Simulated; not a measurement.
**TeRh as a strained film**

The calculation used an electronic-structure code, DFT r2SCAN, scalar-relativistic, plane waves, PAW. Run with 500 eV cutoff, 18×18×10 k-mesh, Gaussian smearing of 0.10 eV, no spin polarisation.

Starting point, cell and atoms relaxed:

```
Te Rh
1.0
     4.02032    0.00000    0.00000
    -2.01016    3.48170    0.00000
     0.00000    0.00000    5.70919
Te Rh
2 2
Cartesian
  0.0000 2.3211 1.4273
  2.0102 1.1606 4.2819
  0.0000 0.0000 0.0000
  0.0000 0.0000 2.8546
```

The a-b plane is strained alike in both directions, as on a substrate, while c and the atoms relax within the symmetry that the strain leaves. Stress is positive in compression; energies are free energies at the smearing used, per atom. In a metal the modulus and the response of c depend on the k mesh and the smearing, and in simple metals such as Al they can be off by tens of per cent.

```tsv
strain (%)	c (Å)	σ in plane (GPa)	ΔE (meV/atom)
-4.0	6.0247	6.29	36.03
-2.0	5.8407	3.74	9.90
+0.0	5.7092	0.08	0.00
+2.0	5.6108	-3.99	9.65
```

Task: Get the biaxial modulus twice, from the stresses and from the energies of the innermost pair.

Result: From stress: M = −Δσ/Δε = (3.74 − (-3.99)) / 0.040 = 193 GPa. Two in-plane directions each store σε/2, so the energy density is Mε²: M = (mean ΔE)/(V ε²) = 9.77 meV / (19.979 Å³ × 0.020²) × 0.16022 GPa Å³/meV = 196 GPa. The two agree.

Task: How does c respond, and up to what thickness can a film with 1 % or 2 % misfit stay coherent on a thick substrate?

Result: c answers with ε_c = −1.00 ε. In an isotropic solid that ratio is 2ν/(1 − ν), so ν = r/(2 + r) = 0.33. A film of thickness h stores Mε²h per area, 19.3 mJ/m² per nm at 1 %. The Matthews–Blakeslee balance for pure edge misfit dislocations, h = b/(8πf(1 + ν)) × (ln(h/b) + 1), with b taken as the in-plane vector a = 4.02 Å, solved by iteration, gives 3.9 nm at f = 1 % and 1.3 nm at 2 %. This is an isotropic estimate in which the moduli cancel; the real Burgers vector, glide system, anisotropy and slow kinetics can shift it by a factor of a few, mostly upward.

Cost: 4 runs of about 16 core-minutes in all, on Intel Xeon Platinum 8488C (Sapphire Rapids) (shared hosts).